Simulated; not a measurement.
# Compressing NiHg: a fit and a missing row

NiHg, Pm-3m, a = 3.149 Å. The structure is a COD entry; whether it is the stable form wasn't checked. The program: PBE, PAW, 420 eV, Γ-centred 14×14×14 mesh on 2 atoms, Gaussian smearing 0.10 eV; no spin polarisation. Shape and atoms are relaxed at each volume; pressure is positive in compression.

```
V (Å³/atom) P (GPa)
     13.742        ?
     14.211    14.90
     14.679     8.95
     15.148     4.04
     15.616     0.00
     16.085    -3.34
     16.553    -6.08
     17.178    -8.97
```

Question: Take V0 = 15.616 Å³/atom, fit the third-order Birch–Murnaghan form to the other rows, and predict the missing pressure.

Answer: With the Eulerian strain f = ½[(V0/V)^(2/3) − 1] and y = P/[3f(1 + 2f)^(5/2)], the form is the line y = B0 + 1.5 B0 (B0′ − 4) f. Rows (f, y): 0.03244, 130.8; 0.02106, 127.8; 0.01025, 124.9; -0.00977, 119.7; -0.01905, 117.2; -0.03079, 113.8. Means f = 0.0006900, y = 122.37; Σ(Δf)² = 0.003004, ΣΔfΔy = 0.8022; the slope is their ratio. y = 122.2 + 267.0 f GPa, so B0 = 122.2 GPa and B0′ = 4 + 2 × (267.0)/(3 × 122.2) = 5.46. At V = 13.742, f = 0.04448, y = 134.08 and P = 22.14 GPa. The run gave 22.11 GPa, so the fit is 0.03 GPa too high, a small miss on the scale of the series.

Spin polarisation was left out, and a magnetic state may lie lower. Spin–orbit coupling is left out, which can shift energies with elements as heavy as these.

Cost: 8 runs of about 3.7 core-minutes in all, on Arm Neoverse V1 (shared hosts).